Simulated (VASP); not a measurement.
Write the native input for VASP 6.6.1 that does the following.

```
Task                   : single point
Functional             : PBE
Potentials or basis    : VASP PAW PBE potentials, release 64 (Cu, Cl)
Cutoff                 : 520 eV
k mesh                 : 6 × 6 × 6
Occupations            : gaussian, width 0.1 eV
Spin                   : collinear spin, typed start
Starting moments       : [1.0, 0.0] μB
Dipole correction      : no
Further INCAR settings : ALGO = Fast; EDIFF = 1e-06; NBANDS = 20
```

The structure of CuCl lies in POSCAR:

```
CuCl
1.0
    1.9052976451      1.1000241083      3.0543332198
   -1.9052976451      1.1000241083      3.0543332198
    0.0000000000     -2.2000482165      3.0543332198
Cu Cl
1 1
Direct
    0.0113060300      0.0113060300      0.0113060300
    0.7556926400      0.7556926400      0.7556926400
```

The cell is a database's computed one.

These files were run (other wordings do the same):

INCAR

```
SYSTEM = CuCl
PREC = Accurate
ENCUT = 520
EDIFF = 1E-6
ISMEAR = 0
SIGMA = 0.1
LREAL = .FALSE.
LASPH = .TRUE.
NELM = 150
ALGO = Fast
ISIF = 2
LWAVE = .FALSE.
LCHARG = .FALSE.
ISPIN = 2
MAGMOM = 1 0
LORBIT = 11
LMAXMIX = 4
GGA = PE
NBANDS = 20
```

KPOINTS

```
regular mesh
0
G
  6 6 6
  0 0 0
```

Potentials or basis: VASP PAW PBE potentials, release 64 (Cu, Cl).

Run with:

```bash
$ cat potpaw_PBE.64/Cu/POTCAR potpaw_PBE.64/Cl/POTCAR > POTCAR
$ mpirun -np 1 vasp_std > vasp.out
```

Results of the run:

The pressure is 2.1 GPa. The largest force is 0.019 eV/Å. The band gap on the k mesh is 0.59 eV, direct, the net moment is 0.00 μB per cell and the valence electrons inside the program's atomic spheres are Cu 9.94; Cl 5.10.

Run time: 46 s on 1 thread of Intel(R) Xeon(R) Platinum 8259CL CPU @ 2.50GHz (Skylake/Cascade Lake), with other jobs on the host, peak memory 0.19 GiB.
